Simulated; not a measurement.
The system is SnS2 (Berndtite-2T).

```
Sn S
1.0
     3.63900    0.00000    0.00000
    -1.81950    3.15147    0.00000
     0.00000    0.00000    5.86800
Sn S
1 2
Direct
  0.00000 0.00000 0.00000
  0.66667 0.33333 0.75000
  0.33333 0.66667 0.25000
```

| Quantity | Value |
| --- | --- |
| Program | unnamed code |
| Task | relaxation of cell and atoms |
| Functional | revPBE |
| Potentials or basis | built-in PAW |
| Cutoff | 420 eV (not typed: the program's choice for these potentials) |
| k mesh | 8 × 8 × 5 |
| Occupations | fermi-dirac, width 0.05 eV |
| Spin | no spin polarisation |

At the start: volume 22.43 Å³/atom.

Q: How do energy, volume and symmetry change on relaxing?

A: It ends after 19 steps and the volume is 33.74 Å³/atom (+50.4 %); space group P-3m1 (No. 164, to 0.05 Å).

Step by step:
```csv
step,energy change (eV),largest force (eV/Å),volume (Å³)
1,0.0000,0.2696,67.30
2,-0.1125,0.1269,76.45
3,-0.1432,0.0348,77.57
4,-0.1649,0.0156,79.96
5,-0.1730,0.0638,83.45
6,-0.1736,0.0070,84.32
7,-0.1873,0.0008,84.32
8,-0.1919,0.0115,86.22
9,-0.1966,0.0325,89.64
10,-0.1983,0.0319,93.15
11,-0.1983,0.0043,94.64
12,-0.1982,0.0002,94.88
13,-0.2021,0.0020,94.88
14,-0.2023,0.0440,97.14
15,-0.2023,0.0089,99.05
16,-0.2021,0.0077,100.94
17,-0.2021,0.0010,101.03
18,-0.2020,0.0008,101.21
19,-0.2035,0.0000,101.21
```

Final structure:
```cif
data_structure
_symmetry_space_group_name_H-M 'P 1'
_symmetry_Int_Tables_number 1
_cell_length_a 3.7299
_cell_length_b 3.7299
_cell_length_c 8.4001
_cell_angle_alpha 90.000
_cell_angle_beta 90.000
_cell_angle_gamma 120.000
_cell_volume 101.21
loop_
_atom_site_label
_atom_site_type_symbol
_atom_site_fract_x
_atom_site_fract_y
_atom_site_fract_z
_atom_site_occupancy
Sn1 Sn 0.00000 0.00000 0.00000 1
S1 S 0.66667 0.33333 0.82392 1
S2 S 0.33333 0.66667 0.17608 1
```

Caveat: the volume moved by over 15 %; the plane-wave basis is chosen anew once the cell has moved, so the energies of steps on either side of that aren't comparable; this functional lacks dispersion, which binds the layers, so the pressure and a relaxed spacing across them are unreliable, and here the layers came unbound; the volume moved by +50 % from the deposited cell, more than functionals usually miss; the PAW data sets come from PBE, with cores solved anew for the run's functional, which leaves a small shift of forces and pressure.

Timing: the revPBE cell relaxation behind this (3 atoms in its input) took 82 s of wall time on 2 threads of Intel Xeon at 2.5 GHz (Skylake/Cascade Lake), with a peak memory of 0.42 GiB. The command was `dft run input.yaml --threads 2 --pin off --max-ram 5632MiB --backend cpu --events-out ev --progress --plain --runs-dir out`. The host was shared with other jobs. The program was a development build.
